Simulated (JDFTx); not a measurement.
TiS under changes of volume

One of the cells (14.870 Å³/atom); the others are scaled copies at fixed shape and fractional positions:

```
CELL_PARAMETERS angstrom
3.26717 0.00000 0.00000
-1.63359 2.82945 0.00000
0.00000 0.00000 3.21706
ATOMIC_POSITIONS crystal
Ti 0.66667 0.33333 0.00000
S 0.00000 0.00000 0.50000
```

The cell comes from a database or a generator and needn't be the stable form of this composition.

| Quantity | Value |
| --- | --- |
| Program | JDFTx 1.7.0 (patched build) |
| Functional | PBE |
| Potentials or basis | PseudoDojo-SR-PBE-0.5-standard |
| Cutoff | 1143 eV |
| Density cutoff | 4572 eV |
| k mesh | 9 × 9 × 8 |
| Occupations | fermi-dirac, width 0.05 eV |
| Spin | no spin polarisation |

| volume (Å³/atom) | energy over the lowest point (meV/atom) | pressure (GPa) |
| --- | --- | --- |
| 13.978 | ? | ? |
| 14.275 | 12.14 | 6.6 |
| 14.572 | 3.10 | 3.2 |
| 14.870 | 0.00 | 0.2 |
| 15.167 | 2.24 | -2.6 |
| 15.465 | 9.27 | -5.0 |
| 15.762 | 20.61 | -7.2 |

Question: What does the run at 13.978 Å³/atom give?

Answer: Energy over the lowest point 27.81 meV/atom; pressure 10.4 GPa.

Worked out: A Birch-Murnaghan fit of order 3 (a polynomial in V^(-2/3)) to the other rows has its minimum at 14.89 Å³/atom with B0 = V·E''(V) = 143 GPa and B' = 4.4 at fixed shape and positions, which overstates the stiffness. It gives 27.77 meV/atom at 13.978 Å³/atom, against the run's 27.81, and -dE/dV = 10.3 GPa, against 10.4.

Energies are extrapolated to zero smearing.

Cost: 7 timed runs behind this (PBE equation of state; inputs of 2 atoms) needed 85 s to 1.9 min of wall time each (median 1.7 min), on one thread of Arm Neoverse V1. Launch command: `jdftx -c 1 -i TiS.in -o TiS.out`. The hosts were shared with other jobs.
